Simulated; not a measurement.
This script for an equation of state with a fit of ScGa₃, space group Pm-3m with the program's Python interface holds a mistake.

Script `eos.py`:
```python
"""Equation of state of ScGa3."""

import dft
import numpy as np
from pymatgen.analysis.eos import EOS

VECTORS = np.array([
    [4.095, 0.0, 0.0],
    [0.0, 4.095, 0.0],
    [0.0, 0.0, 4.095],
])
SITES = [
    ("Sc", (0.0, 0.0, 0.0)),
    ("Ga", (0.0, 0.5, 0.5)),
    ("Ga", (0.5, 0.0, 0.5)),
    ("Ga", (0.5, 0.5, 0.0)),
]


def on_lattice(cell):
    crystal = dft.Crystal(lattice=dft.Lattice.of(cell))
    for symbol, position in SITES:
        crystal = crystal.atom(symbol, position)
    return crystal

# scale the volume, keep shape and fractions
volumes, energies = [], []
for scale in np.linspace(0.92, 1.08, 7):
    cell = VECTORS * scale ** (1 / 3)
    calculation = (
        on_lattice(cell)
        .functional("PBEsol")
        .pseudopotentials("paw")
        .basis(550)
        .occupations("fermi_dirac", width=0.05)
        .kpoints(6, 6, 6)
    )
    rep = calculation.run().report
    volumes.append(abs(np.linalg.det(cell)) / len(SITES))
    energies.append(rep["free_energy_ev"] / len(SITES))
    print(f"V = {volumes[-1]:8.4f} A^3/atom  F = {energies[-1]:.5f} eV/atom")

for form in ["murnaghan", "birch_murnaghan", "pourier_tarantola"]:
    fit = EOS(eos_name=form).fit(volumes, energies)
    print(f"{form:18s} V0 {fit.v0:8.4f} A^3/atom  B0 {fit.b0_GPa:7.1f} GPa  B1 {fit.b1:5.2f}")
```

```console
$ python eos.py
Traceback (most recent call last):
  File "eos.py", line 32, in <module>
    .functional("PBEsol")
     ^^^^^^^^^^
AttributeError: 'Crystal' object has no attribute 'functional'
$ echo $?
1
```

Why does it end like this?

The fault: settings are called on the crystal, without .calculation(). Mended:

```diff
--- before
+++ after
@@ -30,3 +30,3 @@
     calculation = (
-        on_lattice(cell)
+        on_lattice(cell).calculation()
         .functional("PBEsol")
```

After the fix:

`python eos.py` gives:
```text
V =  15.7939 A^3/atom  F = -3335.79465 eV/atom
V =  16.2517 A^3/atom  F = -3335.80446 eV/atom
V =  16.7095 A^3/atom  F = -3335.80675 eV/atom
V =  17.1673 A^3/atom  F = -3335.80247 eV/atom
V =  17.6251 A^3/atom  F = -3335.79250 eV/atom
V =  18.0829 A^3/atom  F = -3335.77763 eV/atom
V =  18.5407 A^3/atom  F = -3335.75864 eV/atom
murnaghan          V0  16.6268 A^3/atom  B0    85.3 GPa  B1  4.50
birch_murnaghan    V0  16.6277 A^3/atom  B0    85.3 GPa  B1  4.37
pourier_tarantola  V0  16.6286 A^3/atom  B0    85.4 GPa  B1  4.25
```

Notes:
- Total energies depend on the potentials; only differences at equal settings carry meaning.
- For a metal this k-point mesh is coarse: on a finer one energies can move by several to tens of meV an atom and pressures by half a GPa or more, differences at one mesh by less.
- The starting cell is as deposited in a crystallographic database; the results hold for this polymorph, which needn't be the stable one.
- Hardware and time: 18 s on 1 thread of Arm Neoverse V2, on a shared host, peak memory 0.52 GiB.

(Lines on the test bed's own set-up are left out of the output.)
